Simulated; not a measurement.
The cell is a measured one (Crystallography Open Database entry 4030485); the temperature and pressure of the measurement aren't taken into account, and nothing was relaxed.

An input for Ba2HN and the output that it gave: DFT, PBE, PAW with the program's default frozen-core files, scalar-relativistic.

```yaml
crystal:
  lattice:
    - [2.0130003733, 1.1622063074, 6.831]
    - [-2.0130003733, 1.1622063074, 6.831]
    - [0.0, -2.3244126148, 6.831]
  atoms:
    - { symbol: Ba, position: [0.24004, 0.24004, 0.24004] }
    - { symbol: Ba, position: [0.75996, 0.75996, 0.75996] }
    - { symbol: H, position: [0.0, 0.0, 0.0] }
    - { symbol: "N", position: [0.5, 0.5, 0.5] }
kpoints:
  mp_grid: { grid: [9, 9, 9] }
  band_path:
    path:
      - [0.0, 0.0, 0.0]
      - [0.5, 0.5, 0.5]
      - [0.8140355855, 0.1859644145, 0.5]
      - [0.5, -0.1859644145, 0.1859644145]
      - [0.5, 0.0, 0.0]
      - [0.0, 0.0, 0.0]
      - [0.3429822072, -0.3429822072, 0.0]
      - [0.6570177928, 0.0, 0.3429822072]
      - [0.5, 0.0, 0.5]
    npoints: 8
scf:
  occupations: { method: fermi_dirac, width: 0.01 }
hamiltonian:
  xc: pbe
  pseudopotentials: { kind: paw }
output:
  forces: true
  stress: true
  eigenvalues: true
  efg: { contact_densities: true }
  populations: true
  bader: true
  dos: { projected: true, de: 0.2, e_range: [-14, 8] }
```

What the program printed:

```
basis.fft_grid_basis auto: the FFT boxes are laid along the combinations [[1, 0, -1], [0, 1, -1], [0, 0, 1]] of the cell's own vectors, 4.026, 4.026 and 7.216 Å long. The dense box has 27×27×50 points. Along the cell's own vectors, as sized, it would have 50×50×50, 3.43 times as many. Of the 12 symmetry operations that the crystal satisfies within crystal.symmetry.tolerance (time reversal apart; of a slab, those that keep its plane) the dense box along the cell's own vectors carries 12, and the one as laid loses 8 of those. basis.fft_grid_basis: typed keeps the cell's own vectors: state it where this run's energies or levels are differenced outside the engine with another run's, or held beside a run that keeps those vectors.
Ba: output.efg is read without spin–orbit coupling, which moves field gradients at and beside such atoms by some per cent and up to a factor of two; PAW files take it under magnetization.noncollinear and magnetization.spin_orbit
Engine: dft
Pseudopotentials: kind: paw
Pseudopotential: Ba, paw, valence charge 10, recommended cutoff 420 eV (normal)
Pseudopotential: H, paw, valence charge 1, recommended cutoff 420 eV (normal)
Pseudopotential: N, paw, valence charge 5, recommended cutoff 420 eV (normal)
Functional definition: PBE
  parameter kappa = 0.804
  parameter beta = 0.06672455060314922
  exchange = pbe_x(kappa = kappa, mu = beta*pi^2/3)
  correlation = pbe_c(beta = beta)
Crystal: 4 atoms, lattice volume = 95.888 Å³
Basis set: ecut = 420 eV, 1895 PW (Γ), FFT grids on a1−a3, a2−a3, a3, exchange–correlation on 54×54×100 points (8 copies of the dense FFT grid, shifted against one another)
Bands: 17, of which v1, the nominal top of the filled ones, is band 13 counted from 1 (12 counted from 0)
Symmetry: 12 space group operations
Space group: R-3m (ITA 166), of the structure as read, at distance tolerance 4.6e-5 Å
k-points: 85 of 729
Non-local potential: Ba, projectors of the file, l = 0: 3, l = 1: 2, l = 2: 2, l = 3: 2
Non-local potential: H, projectors of the file, l = 0: 2, l = 1: 1
Non-local potential: N, projectors of the file, l = 0: 2, l = 1: 2, l = 2: 1
PAW form: soft (Blöchl's): semilocal exchange-correlation on the pseudo side does not see the compensation charge
PAW one-centre angular grid: Ba, 194 points (default); XC on 64 Gauss nodes
PAW one-centre angular grid: H, 110 points (default); XC on 64 Gauss nodes
PAW one-centre angular grid: N, 110 points (default); XC on 64 Gauss nodes
Initial density: superposition of atomic densities (neutral atoms: chi_scale 0, normalization atom), corrected by the library's trained network
Initial wavefunctions: pseudopotential atomic-orbital guess
Functional: x = pbe(κ = 0.804, μ = 0.2195149727645171), c = pbe(β = 0.06672455060314922)
SCF iter   1: F=—  HF=-12300.989007 eV  |F-HF|=—  |Δ(HF+E_count)|=         —  Δρ=1.50e-3  dr2=2.13e-3  ethr=1.77e-3  ⟨swp⟩=7.7  Hψ=9087  notcnv=0
preconditioner: auto → Resta (q_TF=auto, 2.195 Å⁻¹)  ε∞=3.7  [insulator: Δε(μ)=1.164 eV  Ē_g=10.909 eV  σ=0.010 eV  W_gap=1.00  n_scr=22 (ndim 8)  ℏωp=17.8 eV  f_vac=0.000  D(μ)=0.00/eV (n_scr^D=0)  ε∞_Penn≈3.7]
SCF iter   2: F=—  HF=-12300.989619 eV  |F-HF|=—  |Δ(HF+E_count)|=   6.12e-4  Δρ=9.14e-4  dr2=1.37e-3  ethr=8.21e-6  ⟨swp⟩=2.3  Hψ=3435  notcnv=0
SCF iter   3: F=—  HF=-12300.989687 eV  |F-HF|=—  |Δ(HF+E_count)|=   6.73e-5  Δρ=5.98e-4  dr2=4.16e-4  ethr=5.26e-6  ⟨swp⟩=2.2  Hψ=2156  notcnv=0
SCF iter   4: F=—  HF=-12300.989765 eV  |F-HF|=—  |Δ(HF+E_count)|=   7.87e-5  Δρ=2.08e-4  dr2=4.10e-5  ethr=1.60e-6  ⟨swp⟩=2.0  Hψ=2223  notcnv=0
SCF iter   5: F=—  HF=-12300.989800 eV  |F-HF|=—  |Δ(HF+E_count)|=   3.45e-5  Δρ=9.86e-5  dr2=1.08e-5  ethr=1.58e-7  ⟨swp⟩=2.0  Hψ=1785  notcnv=0
SCF iter   6: F=—  HF=-12300.989804 eV  |F-HF|=—  |Δ(HF+E_count)|=   4.04e-6  Δρ=1.45e-5  dr2=2.20e-7  ethr=4.16e-8  ⟨swp⟩=2.6  Hψ=2393  notcnv=0
SCF iter   7: F=-12300.989804 eV  HF=-12300.989804 eV  |F-HF|=2.16e-10  |Δ(HF+E_count)|=   2.33e-7  Δρ=2.42e-6  dr2=1.02e-8  ethr=3.85e-10  ⟨swp⟩=6.0  Hψ=6871  notcnv=0
SCF 1 converged in 7 iterations: F = -12300.989804 eV  dr2 = 1.02e-8
  greatest PAW one-centre occupation: 0.956 electrons in one spin orbital (limit 2), on the Ba atom at site 1 (counted from 0), in its partial waves of l = 0
NSCF: frozen V_eff on 65 k-points
SCF converged after 7 iterations
Free energy (F): -12300.989804 eV
Harris-Foulkes:  -12300.989804 eV  (|F-HF|=2.16e-10)
Internal energy: -12300.989804 eV  (E = F + TS)
E sigma→0 (E₀):  -12300.989804 eV
Fermi energy:    8.348208 eV
--- Per-component energies (eV) ---
  E_band       = -79.852273
  E_kinetic    = 479.436582
  E_local      = -901.940972  (includes V_loc(G=0)·N_el)
  E_nonlocal   = 161.511749
  E_hartree    = 316.288579
  E_xc         = -406.641298
  E_vxc        = -361.123856  (∫ρ·V_xc dr)
  E_paw        = -10578.728505  (= ΣΔE_a)
  E_vpaw       = -90.313815  (= ΣTr[D̂ρ^β])
  E_aug_tail   = -0.001006  (compensation charges beyond the density's cutoff)
  E_ewald      = -1370.914933
  E_smearing   = -0.000000  (= −TS)
  E_closure    = 0.000000  (closes the sum)
  Σ components = -12300.989804   (vs F -12300.989804, Δ=0.00e0)
--- Forces (eV/Å), atoms counted from 1 ---
  atom   1  Ba    -0.00000000    -0.00000000    -0.06873568
  atom   2  Ba     0.00000000     0.00000000     0.06873568
  atom   3  H      0.00000000     0.00000000     0.00000000
  atom   4  N     -0.00000000    -0.00000000    -0.00000000
  max |Σ_I F_I| component: 1.58e-29 eV/Å
--- Stress (GPa, compression-positive) ---
        0.076560       0.000000      -0.000000
        0.000000       0.076560       0.000000
       -0.000000       0.000000       0.405196
  P = ⅓ Tr σ = 0.1861 GPa (1.861 kbar)
--- PAW observables at the nuclei: V_zz in 10²¹ V/m², potentials from the cell's mean, atoms counted from 1 ---
  atom   1  Ba V_zz =    +3.239879   η = 0.0000   by run symmetry: allowed
            electrostatic potential = -9623.395656 V   contact ρ = 2065478.576881 e/Å³
  atom   2  Ba V_zz =    +3.239879   η = 0.0000   by run symmetry: allowed
            electrostatic potential = -9623.395656 V   contact ρ = 2065478.576881 e/Å³
  atom   3  H  V_zz =    +0.029654   η = 0.0000   by run symmetry: allowed
            electrostatic potential = -45.558968 V   contact ρ = 2.624809 e/Å³
  atom   4  N  V_zz =    +0.320048   η = 0.0000   by run symmetry: allowed
            electrostatic potential = -517.746050 V   contact ρ = 1417.251767 e/Å³
--- Band table (eV; the first three rows and the last of 85) ---
  k-point 0: bands = ["-19.1675", "-18.9939", "-5.6589", "-3.9632", "-3.9632", "-3.8769", "-3.8382", "-3.8382", "-2.1944", "4.8536", "6.2973", "7.1279", "7.1279", "10.9341", "11.0723", "11.3567", "11.3567"]
  k-point 1: bands = ["-19.1500", "-18.9863", "-5.6175", "-4.1253", "-4.0178", "-4.0021", "-3.8749", "-3.8550", "-2.0948", "4.8396", "6.4947", "7.1851", "7.2728", "10.5321", "11.0666", "11.2595", "11.4845"]
  k-point 2: bands = ["-19.1039", "-18.9686", "-5.5420", "-4.4842", "-4.3015", "-4.0926", "-3.9182", "-3.9028", "-1.9902", "4.9494", "6.8725", "7.3081", "7.3868", "10.0171", "10.5485", "11.1810", "11.8040"]
  k-point 84: bands = ["-19.1284", "-19.0091", "-5.4665", "-4.2936", "-4.0436", "-3.9959", "-3.9460", "-3.8617", "-1.9922", "4.8862", "6.9065", "7.1069", "7.2001", "9.8071", "10.3538", "11.5763", "11.7219"]
--- Löwdin populations: 4 sites ---
  site symbol       q [e]
     0     Ba      8.4361
     1     Ba      8.4361
     2      H      1.6370
     3      N      6.6901
  spilling = 0.030797 (of n_electrons = 26.000000)
--- Bader charges: 4 sites ---
  site symbol  charge [e]  shift [e]
     0     Ba      1.2538     0.0000
     1     Ba      1.2538     0.0000
     2      H     -0.7496     0.0000
     3      N     -1.7580     0.0000
  estimated error of the sums over rays = 1.8e-4 e
```

Timing: the run behind this (4 atoms in its input) took 17 s on one thread (processor not recorded). The program was a development build.
